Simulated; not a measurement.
# Computed properties of CaF2

```xyz
3
Lattice="0.0000 2.7580 2.7580 2.7580 0.0000 2.7580 2.7580 2.7580 0.0000" Properties=species:S:1:pos:R:3 pbc="T T T"
Ca    0.0000    0.0000    0.0000
F     4.1370    4.1370    4.1370
F     1.3790    1.3790    1.3790
```

Atoms are numbered in the order listed.

The conventional cell has a = 5.516 Å, b = 5.516 Å, c = 5.516 Å, α = 90.00°, β = 90.00°, γ = 90.00°. Ca (atom 1) is surrounded by 8 F at 2.39 Å. F (atom 2) is surrounded by 4 Ca at 2.39 Å.

Structure from Materials Project entry mp-2741 (possibly hypothetical), not relaxed further.

All numbers are computed: DFT, r2SCAN, all-electron LAPW, scalar-relativistic; DFT, r2SCAN, PAW with the program's default frozen-core files, scalar-relativistic.

For LAPW: a Γ-centred 9×9×9 k mesh, Fermi–Dirac smearing of 0.03 eV, basis error target 0.5 meV/atom, no spin polarisation. PAW takes a cutoff of 500 eV at this cell (files made with PBE, cores remade for this functional). The runs share mesh, smearing and spin set-up. Values come from LAPW unless marked.

```
Pressure at this cell                                                                                                  : -3.46 GPa
Band gap                                                                                                               : 7.78 eV, indirect from X (0.5, 0, 0.5) to Γ
Smallest direct gap on the path                                                                                        : 8.03 eV
Löwdin charges (with 0.18 e of the cell spilling out of the atomic basis, so their sizes and signs hang on that basis) : Ca1 1.75, F2 -0.78 e
Bader charges (from the PAW run)                                                                                       : Ca1 +1.70, F2 -0.85 e
Volume per atom                                                                                                        : 13.99 Å³
```

Timing: of two timed runs behind this (inputs of 3 atoms), the shorter took 14 s of wall time and the longer 16 s, on one thread (processor not recorded). The program was a development build.
